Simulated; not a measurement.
The system is CuS.

```xyz
2
Lattice="0.0000 2.4399 2.4399 2.4399 0.0000 2.4399 2.4399 2.4399 0.0000" Properties=species:S:1:pos:R:3 pbc="T T T"
Cu    0.0000    0.0000    0.0000
S     2.4399    2.4399    2.4399
```

Measurements of this composition are mostly on another form, of space group No. 194.

* Program: an electronic-structure code
* Task: relaxation of cell and atoms
* Functional: LDA
* Potentials or basis: built-in PAW
* Cutoff: 420 eV (not typed: the program's choice for these potentials)
* k mesh: 9 × 9 × 9
* Occupations: fermi-dirac, width 0.05 eV
* Spin: no spin polarisation

At the start: volume 14.53 Å³/atom.

Task: Where does the relaxation end?

Result: It ends after 5 steps and the volume is 13.44 Å³/atom (-7.5 %); space group Fm-3m (No. 225, to 0.05 Å).

Step by step:
```csv
step,energy change (eV),largest force (eV/Å),volume (Å³)
1,0.0000,0.0000,29.05
2,-0.0549,0.0000,27.69
3,-0.0649,0.0000,26.75
4,-0.0651,0.0000,26.88
5,-0.0643,0.0000,26.88
```

Final structure:
```cif
data_structure
_symmetry_space_group_name_H-M 'P 1'
_symmetry_Int_Tables_number 1
_cell_length_a 3.3624
_cell_length_b 3.3624
_cell_length_c 3.3624
_cell_angle_alpha 60.000
_cell_angle_beta 60.000
_cell_angle_gamma 60.000
_cell_volume 26.88
loop_
_atom_site_label
_atom_site_type_symbol
_atom_site_fract_x
_atom_site_fract_y
_atom_site_fract_z
_atom_site_occupancy
Cu1 Cu 0.00000 0.00000 0.00000 1
S1 S 0.50000 0.50000 0.50000 1
```

Caveat: the plane-wave basis is chosen anew once the cell has moved, so the energies of steps on either side of that aren't comparable; the run has no spin polarisation; the PAW data sets come from PBE, with cores solved anew for the run's functional, which leaves a small shift of forces and pressure.

Run time: the LDA cell relaxation behind this (2 atoms in its input) needed 3.3 s on 2 threads of Arm Neoverse V2, with a peak memory of 0.29 GiB. The command was `dft run input.yaml --threads 2 --pin off --max-ram 5632MiB --backend cpu --events-out ev --progress --plain --runs-dir out`. The host was shared with other jobs. The program was a development build.
